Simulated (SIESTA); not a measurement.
Runs of SIESTA 5.4.2 on NbRu. It takes space group P4/mmm (No. 123, tetragonal). Conventional cell: a = 3.000 Å, b = 3.000 Å, c = 3.380 Å, α = 90.00°, β = 90.00°, γ = 90.00°. Around Ru (site symmetry 4/mmm) lie 8 Nb at 2.71 Å and 4 Ru at 3.00 Å. Around Nb (site symmetry 4/mmm) lie 8 Ru at 2.71 Å and 4 Nb at 3.00 Å. 

```csv
task,level,potentials or basis,cell,k mesh,optimiser,force tolerance,stress tolerance (GPa),grid cutoff,gap on the mesh (eV),pressure (GPa),V0 of scaled cells (Å³/atom),B0 (GPa)
band structure,LDA,"PseudoDojo 0.4 standard (LDA files), DZP (energy shift 0.003 Ry; two zetas on semicore shells)",as given,9 × 9 × 8,-,-,-,800 Ry,none,(b),-,-
equation of state,LDA,"PseudoDojo 0.4 standard (LDA files), DZP (energy shift 0.003 Ry; two zetas on semicore shells)",as given,9 × 9 × 8,-,-,-,800 Ry,-,-,15.37,267
relaxation of cell and atoms,PBEsol,"PseudoDojo 0.4 standard (PBEsol files), DZP (energy shift 0.003 Ry; two zetas on semicore shells)",relaxed,7 × 7 × 6,Broyden,0.01 eV/Å,0.05,1200 Ry,none,0.0,-,-
equation of state,PBEsol,"PseudoDojo 0.4 standard (PBEsol files), DZP (energy shift 0.003 Ry; two zetas on semicore shells)",as given,9 × 9 × 8,-,-,-,800 Ry,-,-,15.65,(a)
```

Alike in all rows: no spin polarisation; smearing fermi-dirac 0.05 eV; energy shift 0.003 Ry.

Q: Fill in the values left out.

A: (a) 255; (b) 2.8.

Caveats: the basis of atomic orbitals isn't converged, which shifts pressures, moduli and gaps; the cell was scaled at fixed shape and fractional positions, which overstates the stiffness of a crystal with free parameters, most of all of layers and chains (some runs).

A k mesh can miss the band edges, and the runs leave out spin-orbit coupling on Nb, Ru.

A gap of «none» marks a metal or a gap under the smearing width.

Not every run made on this cell is shown here.

Wall-clock times with 2 atoms in the input: LDA band structure, 2 min; PBEsol equation of state, 10 min; LDA equation of state, 14 min; PBEsol cell relaxation, 18 min. They ran on one thread of various Arm Neoverse and Intel Xeon processors. Launch command of the longest: `siesta < NbRu.fdf > NbRu.out 2>&1`. The times give a sense of scale, and aren't a controlled comparison. The hosts were shared with other jobs.
